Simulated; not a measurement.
# FeO (I4/mmm): a series of runs

Runs on FeO. Level: PBE. Tasks: single point.

Everything below comes from runs of the program. Logs are shortened: lines on timing, memory, paths and dates and some standing lists are left out, and cuts for length are marked.

### 1 Starting point

It takes space group I4/mmm (No. 139, tetragonal). The conventional cell has a = 3.204 Å, b = 3.204 Å, c = 4.167 Å, α = 90.00°, β = 90.00°, γ = 90.00°. Around Fe (site symmetry 4/mmm) lie 6 O at 2.08 to 2.27 Å. Around O (site symmetry 4/mmm) lie 6 Fe at 2.08 to 2.27 Å.

The cell comes from a database or a generator and needn't be the stable form of this composition.

### 2 Single point, PBE

Contents of input.yaml:

```yaml
crystal:
  lattice:
    - [-1.602103413, 1.602103413, 2.08339225]
    - [1.602103413, -1.602103413, 2.08339225]
    - [1.602103413, 1.602103413, -2.08339225]
  atoms:
    - { symbol: Fe, position: [0.0, 0.0, 0.0] }
    - { symbol: O, position: [0.5, 0.5, 0.0] }
hamiltonian:
  xc: pbe
  pseudopotentials: { kind: paw }
kpoints:
  mp_grid: { grid: [12, 12, 12] }
scf:
  occupations: { method: fermi_dirac, width: 0.05 }
output:
  forces: true
  stress: true
  eigenvalues: true
```

Potentials or basis: built-in PAW.

On the command line:

```sh
dft run input.yaml --threads 2 --pin off --max-ram 5632MiB --backend cpu --events-out ev --progress --plain --runs-dir out
```

The log of the run:

```text
Warning: RAYON_NUM_THREADS=2 ignored (pool sized by the plan → 2); use --threads N
Engine: dft, aarch64-unknown-linux-gnu
Pseudopotentials: kind: paw
Pseudopotential: Fe, paw, valence charge 16, recommended cutoff 420 eV (normal), Fe.paw
Pseudopotential: O, paw, valence charge 6, recommended cutoff 420 eV (normal), O.paw
Functional definition: PBE
  parameter kappa = 0.804
  parameter beta = 0.06672455060314922
  exchange = pbe_x(kappa = kappa, mu = beta*pi^2/3)
  correlation = pbe_c(beta = beta)
Crystal: 2 atoms, lattice volume = 21.390 Å³
Basis set: ecut = 420 eV, 411 PW (Γ), exchange–correlation on 48×48×48 points (8 copies of the dense FFT grid, shifted against one another)
Bands: 15, of which v1, the nominal top of the filled ones, is band 11 counted from 1 (10 counted from 0)
Symmetry: 16 space group operations
Space group: I4/mmm (ITA 139), of the structure as read, at distance tolerance 2.8e-5 Å
k-points: 163 of 1728
Non-local potential: Fe, projectors of the file, l = 0: 3, l = 1: 2, l = 2: 3, l = 3: 1
Non-local potential: O, projectors of the file, l = 0: 2, l = 1: 2, l = 2: 1
PAW form: soft (Blöchl's): semilocal exchange-correlation on the pseudo side does not see the compensation charge
PAW one-centre angular grid: Fe, 590 points (default); XC on 64 Gauss nodes
PAW one-centre angular grid: O, 110 points (default); XC on 64 Gauss nodes
Initial density: superposition of atomic densities (neutral atoms: chi_scale 0, normalization atom), corrected by the library's trained network
Initial wavefunctions: pseudopotential atomic-orbital guess
Functional: x = pbe(κ = 0.804, μ = 0.2195149727645171), c = pbe(β = 0.06672455060314922)
SCF iter   1: F=—  HF=-5045.476975 eV  |F-HF|=—  |Δ(HF+E_count)|=         —  Δρ=1.11e-2  dr2=4.80e-3  ethr=1.77e-3  ⟨swp⟩=3.5  Hψ=10445  notcnv=0
preconditioner: auto → none  [metal: Δε(μ)=0.001 eV  Ē_g=9.500 eV  σ=0.050 eV  W_gap=0.01  n_scr=8 (ndim 8)  ℏωp=30.0 eV  f_vac=0.000  D(μ)=8.75/eV (n_scr^D=224)  sad-step TF]
SCF iter   2: F=—  HF=-5045.477334 eV  |F-HF|=—  |Δ(HF+E_count)|=   3.59e-4  Δρ=6.43e-3  dr2=1.76e-3  ethr=2.18e-5  ⟨swp⟩=1.0  Hψ=3750  notcnv=0
SCF iter   3: F=—  HF=-5045.478524 eV  |F-HF|=—  |Δ(HF+E_count)|=   1.19e-3  Δρ=9.92e-3  dr2=5.19e-3  ethr=8.01e-6  ⟨swp⟩=1.6  Hψ=2922  notcnv=0  recentre
SCF iter   4: F=—  HF=-5045.477373 eV  |F-HF|=—  |Δ(HF+E_count)|=   1.15e-3  Δρ=4.80e-4  dr2=2.15e-5  ethr=8.01e-6  ⟨swp⟩=1.0  Hψ=2445  notcnv=0
SCF iter   5: F=—  HF=-5045.477374 eV  |F-HF|=—  |Δ(HF+E_count)|=   9.96e-7  Δρ=1.41e-4  dr2=1.13e-6  ethr=9.75e-8  ⟨swp⟩=2.0  Hψ=3044  notcnv=0
SCF iter   6: F=-5045.477375 eV  HF=-5045.477375 eV  |F-HF|=5.30e-9  |Δ(HF+E_count)|=   3.69e-7  Δρ=3.23e-5  dr2=7.50e-8  ethr=4.55e-10  ⟨swp⟩=2.7  Hψ=9906  notcnv=0
SCF 1 converged in 6 iterations: F = -5045.477375 eV  dr2 = 7.50e-8
SCF converged after 6 iterations
Free energy (F): -5045.477375 eV
Harris-Foulkes:  -5045.477375 eV  (|F-HF|=5.30e-9)
Internal energy: -5045.408707 eV  (E = F + TS)
E sigma→0 (E₀):  -5045.443041 eV
Entropy (-TS):   -0.068667 eV (-34.334 meV/atom)
Fermi energy:    12.654850 eV
--- Per-component energies (eV) ---
  E_band       = -286.249888
  E_kinetic    = 515.968389
  E_local      = -2696.101883  (includes V_loc(G=0)·N_el)
  E_nonlocal   = 274.785490
  E_hartree    = 1098.313665
  E_xc         = -187.131966
  E_vxc        = -239.885519  (∫ρ·V_xc dr)
  E_paw        = -1526.193121  (= ΣΔE_a)
  E_vpaw       = -337.654093  (= ΣTr[D̂ρ^β])
  E_aug_tail   = 0.002901  (compensation charges beyond the density's cutoff)
  E_ewald      = -2525.052183
  E_smearing   = -0.068667  (= −TS)
  E_closure    = -0.000000  (closes the sum)
  Σ components = -5045.477375   (vs F -5045.477375, Δ=0.00e0)
--- Forces (eV/Å), atoms counted from 1 ---
  atom   1  Fe     0.00000000    -0.00000000     0.00000000
  atom   2  O      0.00000000     0.00000000     0.00000000
  max |Σ_I F_I| component: 3.16e-30 eV/Å
--- Stress (GPa, compression-positive) ---
      -29.085661       0.000000       0.000000
        0.000000     -29.085661      -0.000000
        0.000000      -0.000000     -31.131426
  P = ⅓ Tr σ = -29.7676 GPa (-297.676 kbar)
--- Band table (eV; the first three rows and the last of 163) ---
  k-point 0: bands = ["-74.0841", "-40.3177", "-40.0892", "-40.0892", "-7.3518", "9.0330", "9.3005", "9.3005", "11.3644", "11.3644", "11.7291", "11.8090", "11.9155", "13.5818", "28.5661"]
  k-point 1: bands = ["-74.0837", "-40.3190", "-40.0920", "-40.0899", "-7.2841", "8.5891", "8.9037", "9.1976", "11.2996", "11.5353", "11.8466", "11.9447", "12.3415", "14.0118", "27.6451"]
  k-point 2: bands = ["-74.0828", "-40.3224", "-40.0996", "-40.0917", "-7.1026", "7.5030", "8.6336", "8.9780", "11.1253", "11.9074", "11.9388", "12.2356", "12.7551", "15.3083", "26.5516"]
  k-point 162: bands = ["-74.0774", "-40.3605", "-40.1113", "-40.1113", "-6.3147", "6.2743", "8.0788", "8.0788", "10.5362", "12.4988", "12.6218", "12.6218", "12.6715", "18.9816", "22.2278"]
```

Wall time 1.7 s (2 threads of Arm Neoverse V1, shared host); peak memory 0.33 GiB.

Results:

| Quantity | Value |
| --- | --- |
| Free energy | -5045.4774 eV |
| Pressure | -29.8 GPa |
| Band gap on the k mesh | none (metal or under the smearing width) |

Levels at points of the mesh, in eV from the Fermi level:
| k point | band 7 | band 8 | band 9 | band 10 | band 11 | band 12 | band 13 | band 14 | band 15 |
| --- | --- | --- | --- | --- | --- | --- | --- | --- | --- |
| (0.00, 0.00, 0.00) | -3.35 | -3.35 | -1.29 | -1.29 | -0.93 | -0.85 | -0.74 | 0.93 | 15.91 |
| (0.00, 0.00, -0.50) | -4.60 | -4.10 | -2.20 | -0.39 | 0.01 | 0.03 | 0.05 | 6.18 | 8.55 |
| (0.00, -0.50, 0.00) | -5.32 | -5.11 | -0.29 | -0.22 | -0.03 | 1.34 | 1.79 | 4.75 | 8.76 |
| (-0.50, -0.50, -0.50) | -4.58 | -4.58 | -2.12 | -0.16 | -0.03 | -0.03 | 0.02 | 6.33 | 9.57 |

Caveat: the pressure on the cell as given is tens of GPa; the pressure holds a Pulay correction of +0.6 GPa for the finite cutoff; the run has no spin polarisation; semilocal functionals often make such compounds metallic where correlation or magnetic order opens a gap, which also shifts bond lengths.

### 3 Single point, PBE, collinear spin, ferromagnetic start

Edit input.yaml of step 2 so:

```diff
@@ -6,3 +6,3 @@
   atoms:
-    - { symbol: Fe, position: [0.0, 0.0, 0.0] }
+    - { symbol: Fe, position: [0.0, 0.0, 0.0], spin: 3.0 }
     - { symbol: O, position: [0.5, 0.5, 0.0] }
@@ -11,2 +11,4 @@
   pseudopotentials: { kind: paw }
+magnetization:
+  spin_polarized: true
 kpoints:
```

Potentials or basis: built-in PAW.

On the command line:

```sh
dft run input.yaml --threads 2 --pin off --max-ram 5632MiB --backend cpu --events-out ev --progress --plain --runs-dir out
```

The log of the run:

```text
Warning: RAYON_NUM_THREADS=2 ignored (pool sized by the plan → 2); use --threads N
[... 9 set-up lines as earlier in the session ...]
Crystal: 2 atoms, lattice volume = 21.390 Å³
Basis set: ecut = 420 eV, 411 PW (Γ), exchange–correlation on 48×48×48 points (8 copies of the dense FFT grid, shifted against one another)
[... 44 lines left out ...]
  E_kinetic    = 513.089010
  E_local      = -2693.634850  (includes V_loc(G=0)·N_el)
  E_nonlocal   = 279.304814
  E_hartree    = 1095.793135
  E_xc         = -187.250664
  E_vxc        = -240.049815  (∫ρ·V_xc dr)
  E_paw        = -1529.295598  (= ΣΔE_a)
  E_vpaw       = -341.512189  (= ΣTr[D̂ρ^β])
  E_aug_tail   = 0.002942  (compensation charges beyond the density's cutoff)
  E_ewald      = -2525.052183
  E_smearing   = -0.013139  (= −TS)
  E_closure    = 0.000000  (closes the sum)
  Σ components = -5047.056532   (vs F -5047.056532, Δ=0.00e0)
--- Forces (eV/Å), atoms counted from 1 ---
  atom   1  Fe    -0.00000000     0.00000000    -0.00000000
  atom   2  O      0.00000000     0.00000000     0.00000000
  max |Σ_I F_I| component: 2.56e-30 eV/Å
--- Stress (GPa, compression-positive) ---
      -10.248885       0.000000       0.000000
        0.000000     -10.248885      -0.000000
        0.000000      -0.000000      -5.603036
  P = ⅓ Tr σ = -8.7003 GPa (-87.003 kbar)
--- Band table (eV; the first three rows and the last of 326) ---
  k-point 0 ↑: bands = ["-76.5045", "-42.5704", "-42.5220", "-42.5220", "-6.9345", "9.4985", "9.4985", "9.5545", "9.6363", "9.7683", "9.7797", "9.7797", "9.8361", "13.1917", "28.4792", "29.8490", "29.8490"]
  k-point 1 ↑: bands = ["-76.5042", "-42.5715", "-42.5244", "-42.5225", "-6.8626", "8.4835", "9.1192", "9.4100", "9.4492", "9.7343", "9.9531", "10.2209", "10.6383", "13.7676", "27.3563", "28.9883", "29.4731"]
  k-point 2 ↑: bands = ["-76.5034", "-42.5746", "-42.5310", "-42.5242", "-6.6698", "7.3532", "8.7979", "9.1037", "9.3160", "9.7954", "10.3155", "10.5505", "11.0084", "15.1396", "26.1340", "26.7067", "27.8741"]
  k-point 162 ↓: bands = ["-72.3475", "-38.5174", "-38.5174", "-38.4919", "-5.2728", "6.9827", "8.9960", "8.9960", "11.4385", "14.1193", "14.1193", "14.2238", "14.5136", "19.6260", "22.8049", "24.2275", "27.6267"]
```

Wall time 6.3 s (2 threads of Arm Neoverse V1, shared host); peak memory 0.38 GiB.

What came out:

```
Free energy            : -5047.0565 eV
Pressure               : -8.7 GPa
Band gap on the k mesh : none (metal or under the smearing width)
Net moment             : 4.00 μB per cell
Absolute moment        : 4.01 μB per cell
Site moments           : Fe +3.40; O +0.31 μB
```

Levels at points of the mesh, in eV from the Fermi level:
Spin up:
| k point | band 10 | band 11 | band 12 | band 13 | band 14 | band 15 | band 16 | band 17 |
| --- | --- | --- | --- | --- | --- | --- | --- | --- |
| (0.00, 0.00, 0.00) | -3.63 | -3.62 | -3.62 | -3.57 | -0.21 | 15.08 | 16.45 | 16.45 |
| (0.00, 0.00, -0.50) | -3.38 | -2.90 | -2.87 | -2.81 | 4.75 | 7.85 | 10.78 | 13.54 |
| (0.00, -0.50, 0.00) | -3.04 | -2.51 | -0.84 | -0.23 | 3.79 | 7.80 | 11.12 | 13.07 |
| (-0.50, -0.50, -0.50) | -3.29 | -2.86 | -2.86 | -2.80 | 4.88 | 8.90 | 9.74 | 13.22 |
Spin down:
| k point | band 6 | band 7 | band 8 | band 9 | band 10 | band 11 | band 12 | band 13 |
| --- | --- | --- | --- | --- | --- | --- | --- | --- |
| (0.00, 0.00, 0.00) | -3.38 | -3.06 | -3.06 | -0.73 | -0.73 | -0.47 | -0.26 | 0.14 |
| (0.00, 0.00, -0.50) | -6.59 | -4.45 | -3.89 | -1.84 | 0.51 | 0.62 | 0.79 | 1.09 |
| (0.00, -0.50, 0.00) | -7.61 | -4.99 | -4.82 | 0.23 | 0.52 | 0.62 | 2.28 | 2.85 |
| (-0.50, -0.50, -0.50) | -6.42 | -4.41 | -4.41 | -1.96 | 0.72 | 0.72 | 0.82 | 1.11 |

Caveat: the pressure holds a Pulay correction of +0.6 GPa for the finite cutoff; a cell with one magnetic atom can't hold antiferromagnetic order, which such compounds often take; semilocal functionals often make such compounds metallic where correlation or magnetic order opens a gap, which also shifts bond lengths. With open d or f shells a metallic result of PBE can be an artefact of self-interaction; +U or a hybrid may open a gap.
